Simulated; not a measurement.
In vacancy in Gd2InNi2

Computed with a plane-wave PAW code (scalar-relativistic, PAW set soft_2): PBEsol, collinear spin, 420 eV cutoff, k-mesh 3×3×3.

The relaxed host crystal (no gap at this level of theory):

```
CELL_PARAMETERS angstrom
1.92175 -7.04832 0.00000
1.92175 7.04832 0.00000
0.00000 0.00000 3.69573
ATOMIC_POSITIONS crystal
Gd 0.36270 0.63730 0.50000
Gd 0.63730 0.36270 0.50000
In 0.00000 0.00000 0.00000
Ni 0.19871 0.80129 0.00000
Ni 0.80129 0.19871 0.00000
```

Supercell of 20 atoms, rows of the matrix [[-2,-2,0],[0,1,-1],[1,0,-1]] times the cell vectors; In vacancy at (0.000, 0.000, 0.000) in fractions of the cell above. Atoms are relaxed at the host's cell, from a start shaken by 0.03 Å near the defect. The cell loses 1 of its 4 In, so this is a heavily defective crystal.

How does the lattice relax around the defect?

Distances from the empty In site (Å), by shell of the perfect crystal:

| shell | perfect crystal | relaxed, charge 0 |
| --- | --- | --- |
| 2 Ni | 2.80 | 3.03 |

```csv
charge,moment of the cell (μB),gap of the cell on the mesh (eV)
0,57.23,0.00
```

At charge 0 the unpaired electrons sit on atoms with moments (μB): 8 Gd of 6.95.

Formation energy of the neutral defect: 2.21 eV, taking atoms from and to the elements' standard states (no corrections for gases), so it belongs to those chemical potentials alone.

Relaxed cell at charge 0:

```
Gd2InNi2 V_In charge 0
1.0
    -7.6870    0.0000    0.0000
     1.9217    7.0483   -3.6957
     1.9217   -7.0483   -3.6957
Gd In Ni
8 3 8
Direct
  0.3764 0.3807 0.1091
  0.1308 0.8920 0.6163
  0.8670 0.3841 0.1085
  0.6214 0.8914 0.6198
  0.3765 0.1097 0.3799
  0.1308 0.6170 0.8913
  0.8671 0.1092 0.3835
  0.6214 0.6205 0.8907
  0.2387 0.4881 0.4875
  0.9989 0.0005 0.9999
  0.7592 0.5130 0.5124
  0.4989 0.7858 0.2147
  0.2409 0.3007 0.6884
  0.9989 0.8019 0.1985
  0.7571 0.3121 0.6998
  0.4990 0.2154 0.7851
  0.2408 0.6890 0.3000
  0.9989 0.1992 0.8013
  0.7570 0.7005 0.3114
```

Caveats: Gd without a U keeps its half-filled shell, but its 4f levels lie too near the Fermi level; open f or d shells may hold a state above the lowest; small supercell, so energies and levels can be off by tenths of an eV; one random start near the defect, so other minima are possible.

Wall time of the runs, where recorded: PBEsol single point (20 atoms), 18 s; PBEsol cell relaxation (5 atoms), 33 s; PBEsol relaxation (19 atoms), 2.9 min. They ran on 8 threads of AMD EPYC 9R45 (Zen 5). Launch command: `dft run input.yaml --threads 8 --pin off --max-ram 14336MiB --backend cpu --events-out ev --progress --plain --runs-dir out`. The times give a sense of scale, and aren't a controlled comparison. The machines were shared with other jobs. The program was a development build.
